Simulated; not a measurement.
Single points with PBE, PAW, spin-restricted, at the geometries given.

**Question.** Rank them by the largest positive Bader charge, smallest first.
A.
YP (420 eV, 10×10×10 mesh on the cell that ran, as a rule the primitive one, fermi-dirac 0.1 eV)
```
Y P
1.0
     0.00000    2.84982    2.84982
     2.84982    0.00000    2.84982
     2.84982    2.84982    0.00000
Y P
1 1
Cartesian
  2.8498 2.8498 2.8498
  0.0000 0.0000 0.0000
```
B.
SnTe (420 eV, 9×9×9 mesh on the cell that ran, as a rule the primitive one, fermi-dirac 0.0898 eV)
Space group Fm-3m (No. 225). a = 6.336 Å, b = 6.336 Å, c = 6.336 Å, α = 90.00°, β = 90.00°, γ = 90.00°
```csv
atom,site,symmetry,x,y,z
Sn,4a,m-3m,0.0000,0.0000,0.0000
Te,4b,m-3m,0.5000,0.0000,0.0000
```
C.
F (420 eV, 7×7×9 mesh on the cell that ran, as a rule the primitive one, fermi-dirac 0.1 eV)
Space group P4/mmm (No. 123). a = 3.609 Å, b = 3.609 Å, c = 3.698 Å, α = 90.00°, β = 90.00°, γ = 90.00°
```
atom  site  symmetry       x       y       z
   F    1a     4/mmm  0.0000  0.0000  0.0000
```

**Answer.** C (+0.00 e), B (+0.64 e), A (+1.77 e).

Origins: SnTe, a database entry at a rescaled volume; YP, a database entry at a rescaled volume; F, a known structure type with other elements, at an estimated volume. Caveats for one or more cells: no spin-orbit coupling, which can shift this gap by tenths of an eV; the mesh misses a band edge that the path finds; the exchange-correlation potential is rough where the density is thin; many states at the Fermi level without spin polarisation, so a magnetic state may lie lower; the Fermi level lies in a narrow band between gaps, which spin or distortion may split.

Time and hardware: 3 timed runs behind this (inputs of 2 atoms) took 4.2 to 14 s of wall time each, on one thread (processor not recorded). The program was a development build.
